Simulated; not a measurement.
**Varying the input for PdPt**

The reference input for the program (plane-wave DFT with PAW):

```yaml
crystal:
  lattice:
    - [1.3834012978, 0.7987071117, 4.5603668681]
    - [-1.3834012978, 0.7987071117, 4.5603668681]
    - [0.0, -1.5974142233, 4.5603668681]
  atoms:
    - { symbol: Pd, position: [0.0, 0.0, 0.0] }
    - { symbol: Pt, position: [0.5, 0.5, 0.5] }
basis:
  ecutwfc: 420
kpoints:
  mp_grid: { grid: [6, 6, 6] }
hamiltonian:
  xc: pbe
scf:
  occupations: { method: gaussian, width: 0.1 }
output:
  forces: true
  stress: true
  eigenvalues: true
```

Command:

```bash
dft run input.yaml --threads 1 --pin off --max-ram 1331MiB --backend cpu --events-out ev --progress --plain --runs-dir out
```

The run converges in 7 SCF iterations on 32 irreducible k-points: pressure 3.74 GPa, no gap.

The inputs are trials, many of them unsound on purpose. Their numbers show the effect of the settings and aren't properties of the material. Each trial's input is given as a difference from the reference's; energies are extrapolated to zero smearing where there is one, and pressure is positive in compression. Charged cells sit in a uniform background, and their pressures hang on that convention.

Trial 1:

```diff
 basis:
-  ecutwfc: 420
+  ecutwfc: 190
 kpoints:
+  band_path: { path: [VBM, CBM], npoints: 5 }
 hamiltonian:
-  xc: pbe
+  xc: lda
 scf:
-  occupations: { method: gaussian, width: 0.1 }
+  occupations: { method: tetrahedron_uncorrected }
+  n_extra_bands: 30
```

The run converges in 9 SCF iterations on 32 irreducible k-points: pressure -37.05 GPa (unreliable at so low a cutoff), no gap. It warns that the printed bands weren't solved further after the SCF; that the cutoff lies under the recommended one, 420 eV for these potentials.

Trial 2:

```diff
 kpoints:
-  mp_grid: { grid: [6, 6, 6] }
+  mp_grid: { kspacing: 0.44 }
 scf:
-  occupations: { method: gaussian, width: 0.1 }
+  occupations: { method: fermi_dirac, width: 0.2 }
+accuracy: medium
```

The run converges in 6 SCF iterations on 44 irreducible k-points: energy 20.1 meV per atom above the reference (the smearing is far too wide for the extrapolation to zero width), pressure 5.60 GPa, no gap.

Trial 3 (origin moved):

```diff
 crystal:
   atoms:
-    - { symbol: Pd, position: [0.0, 0.0, 0.0] }
-    - { symbol: Pt, position: [0.5, 0.5, 0.5] }
+    - { symbol: Pd, position: [0.031, 0.22, 0.497] }
+    - { symbol: Pt, position: [0.531, 0.72, 0.997] }
 hamiltonian:
-  xc: pbe
+  xc: pbesol
 scf:
+  max_iter: 30
+  convergence: { dr2_threshold: "1e-8 eV" }
+accuracy: medium
```

The run converges in 8 SCF iterations on 32 irreducible k-points: pressure -6.34 GPa, no gap. It warns that the SCF threshold is loose for the stress.

Trial 4:

```diff
+total_charge: -0.5
 basis:
-  ecutwfc: 420
+  ecutwfc: 540
 kpoints:
-  mp_grid: { grid: [6, 6, 6] }
+  mp_grid: { grid: [3, 3, 3] }
+  band_path: { path: [[0, 0, 0], [0.5, 0, 0], [0.5, 0.5, 0.5]], npoints: 8 }
 hamiltonian:
-  xc: pbe
+  xc: r2scan
```

The run converges in 10 SCF iterations on 6 irreducible k-points: pressure 6.57 GPa (with the neutralising background of the charged cell), no gap.

Trial 5:

```diff
 kpoints:
-  mp_grid: { grid: [6, 6, 6] }
+  mp_grid: { grid: [7, 2, 3] }
 scf:
-  occupations: { method: gaussian, width: 0.1 }
+  occupations: { method: fermi_dirac, width: "0.005 Ry" }
+  n_extra_bands: 12
+  max_iter: 60
```

The run converges in 6 SCF iterations on 22 irreducible k-points: energy 50.6 meV per atom above the reference, pressure 5.15 GPa, no gap. It warns that the mesh lowers the symmetry.

Trial 6:

```diff
 basis:
-  ecutwfc: 420
+  ecutwfc: 450
 scf:
-  occupations: { method: gaussian, width: 0.1 }
+  occupations: { method: fermi_dirac, width: "3000 K" }
+  n_extra_bands: 5
 output:
+  dos: {}
```

The run converges in 6 SCF iterations on 32 irreducible k-points: energy 20.2 meV per atom below the reference (the smearing is far too wide for the extrapolation to zero width), pressure 5.55 GPa, no gap.

Trial 7:

```diff
 crystal:
   atoms:
-    - { symbol: Pd, position: [0.0, 0.0, 0.0] }
-    - { symbol: Pt, position: [0.5, 0.5, 0.5] }
+    - { symbol: Pd, position: [0.0, 0.0, 0.0], spin: 2.0 }
+    - { symbol: Pt, position: [0.5, 0.5, 0.5], spin: -2.0 }
+total_charge: 0.25
 kpoints:
-  mp_grid: { grid: [6, 6, 6] }
+  mp_grid: { grid: [3, 3, 3] }
 hamiltonian:
-  xc: pbe
+  xc: rpbe
 scf:
+  lower_state_search: "off"
+  max_iter: 78
 output:
+  populations: true
+magnetization:
+  spin_polarized: false
```

The program refuses the input:

```text
Error: inconsistent input (magnetization.spin_polarized): false but per-atom `spin:`, `per_species`, `initial_magnetization`, `magnetic_field`, or `spin_locking` is set
```

Next try, with these keys changed back:

```diff
 crystal:
   atoms:
-    - { symbol: Pd, position: [0.0, 0.0, 0.0], spin: 2.0 }
-    - { symbol: Pt, position: [0.5, 0.5, 0.5], spin: -2.0 }
+    - { symbol: Pd, position: [0.0, 0.0, 0.0] }
+    - { symbol: Pt, position: [0.5, 0.5, 0.5] }
 scf:
-  lower_state_search: "off"
 output:
-  populations: true
-magnetization:
-  spin_polarized: false
```

The run converges in 8 SCF iterations on 6 irreducible k-points: pressure 9.33 GPa (with the neutralising background of the charged cell), no gap.

Trial 8:

```diff
 crystal:
   atoms:
-    - { symbol: Pd, position: [0.0, 0.0, 0.0] }
+    - { symbol: Pd, position: [0.1807140129, -0.1807140129, 0.0] }
 basis:
-  ecutwfc: 420
+  ecutwfc: "17 Ry"
 kpoints:
-  mp_grid: { grid: [6, 6, 6] }
+  mp_grid: { grid: [1, 7, 5], shift: [0.25, 0.25, 0.25] }
 scf:
-  occupations: { method: gaussian, width: 0.1 }
+  occupations: { method: fixed }
+  convergence: { dr2_threshold: tight }
+  max_iter: 98
```

The program refuses the input:

```text
Error: YAML parse error: error: line 17 column 33: expected `<number> [<unit>]`, got `tight`
```

Next try, with these keys changed back:

```diff
 scf:
-  convergence: { dr2_threshold: tight }
```

The run converges in 12 SCF iterations on 35 irreducible k-points: energy 3.92 eV per atom above the reference, pressure 22.28 GPa (unreliable at so low a cutoff), largest force 1.242 eV/Å (unreliable too), no gap. It warns that bands overlap at the filling; that the cutoff lies under the recommended one, 420 eV for these potentials; that the bands looked metallic on the way; that the mesh lowers the symmetry.

Trial 9:

```diff
 basis:
-  ecutwfc: 420
+  ecutwfc: "25 Ry"
 kpoints:
-  mp_grid: { grid: [6, 6, 6] }
+  mp_grid: { grid: [1, 3, 2] }
 scf:
+  algorithm: direct_min
+  max_iter: 86
```

The run converges in 6 SCF iterations on 4 irreducible k-points: energy 482 meV per atom above the reference, pressure 11.64 GPa, no gap. It warns that the cutoff lies under the recommended one, 420 eV for these potentials; that the mesh lowers the symmetry.

Trial 10 (volume scaled):

```diff
 crystal:
   lattice:
-    - [1.3834012978, 0.7987071117, 4.5603668681]
-    - [-1.3834012978, 0.7987071117, 4.5603668681]
-    - [0.0, -1.5974142233, 4.5603668681]
+    - [1.3755171769, 0.7941552123, 4.5343769518]
+    - [-1.3755171769, 0.7941552123, 4.5343769518]
+    - [0.0, -1.5883104246, 4.5343769518]
-basis:
-  ecutwfc: 420
+basis: {}
 hamiltonian:
+  hubbard: { sites: [{ species: Pd, l: d, u_eff: 6.1 }] }
 output:
+  efg: {}
```

The run converges in 8 SCF iterations on 32 irreducible k-points: pressure 9.32 GPa, no gap. It warns that the count of filled bands differs between k-points; that field gradients leave spin–orbit coupling out. Under a U the state reached may not be the lowest.

Trial 11:

```diff
 basis:
+  ecutrho_ratio: 2
 kpoints:
-  mp_grid: { grid: [6, 6, 6] }
+  mp_grid: { kspacing: 0.85 }
 hamiltonian:
-  xc: pbe
+  xc: blyp
 scf:
-  occupations: { method: gaussian, width: 0.1 }
+  occupations: { method: tetrahedron }
+  mixing: { beta: 0.11, globalisation: backtrack }
+  max_iter: 74
```

The run converges in 12 SCF iterations on 13 irreducible k-points: pressure 17.04 GPa, no gap. It warns that the printed bands weren't solved further after the SCF; that the density cutoff lies under the recommended one; that forces and stress under tetrahedra may miss the energy's slope.

Trial 12:

```diff
 basis:
-  ecutwfc: 420
+  ecutwfc: 330
 hamiltonian:
-  xc: pbe
+  xc: pw92
 scf:
-  occupations: { method: gaussian, width: 0.1 }
+  occupations: { method: fermi_dirac, width: "600 K" }
+  eigensolver: { kind: davidson }
+  max_iter: 80
```

The run converges in 7 SCF iterations on 32 irreducible k-points: pressure -12.07 GPa, no gap. It warns that the cutoff lies under the recommended one, 420 eV for these potentials.

Wall time of the runs with 2 atoms in the input, where recorded: RPBE single point, 2.2 s; PBE single point (6 runs), 2.4 to 6.4 s each; PBEsol single point, 3.3 s; BLYP single point, 3.4 s; r2SCAN single point, 5.4 s; PBE+U single point, 9.7 s; LDA single point (2 runs), 3.5 to 31 s each. They ran on one thread (processor not recorded). Each time covers all that its run computed. The program was a development build.
